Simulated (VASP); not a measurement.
SnAu:

```
CELL_PARAMETERS angstrom
4.33329 0.00000 0.00000
-2.16664 3.75274 0.00000
0.00000 0.00000 5.55210
ATOMIC_POSITIONS crystal
Sn 0.66667 0.33333 0.75000
Sn 0.33333 0.66667 0.25000
Au 0.00000 0.00000 0.50000
Au 0.00000 0.00000 0.00000
```

The cell is a database's computed one.

Base run:

```yaml
Program: VASP 6.6.1
Functional: PBEsol
Potentials_or_basis: VASP PAW PBE potentials, release 64 (Sn_d, Au)
Cutoff: 700 eV
k_mesh: 12 × 12 × 8
Occupations: gaussian, width 0.1 eV
Spin: no spin polarisation
```

Its results: band gap on the k mesh none (metal or under the smearing width); pressure 0.0 GPa.

Problem. After a change of settings the same cell gave: band gap on the k mesh none (metal or under the smearing width); pressure 1.9 GPa. Which change was it?
A. cutoff from 700 eV to 520 eV; occupations from gaussian, width 0.1 eV to gaussian, width 0.5 eV
B. functional from PBEsol to r2SCAN; cutoff from 700 eV to 520 eV; further incar settings from ALGO = Fast; EDIFF = 1e-07; NBANDS = 33 to ALGO = Normal; EDIFF = 1e-07; NBANDS = 33
C. cutoff from 700 eV to 900 eV
D. cutoff from 700 eV to 520 eV; k mesh from 12 × 12 × 8 to 18 × 18 × 12

Solution. B.

Caveats: the PAW data sets were made with another functional, which shifts forces and pressure a little.

Wall times with 4 atoms in the input: PBEsol single point (4 runs), 9.1 to 25 min each; r2SCAN single point, 32 min. They ran on one MPI rank of AMD EPYC 9R45 (Zen 5). Launch command: `mpirun -np 1 vasp_std > vasp.out`. The times give a sense of scale, and aren't a controlled comparison. The hosts were shared, so the times are rough.
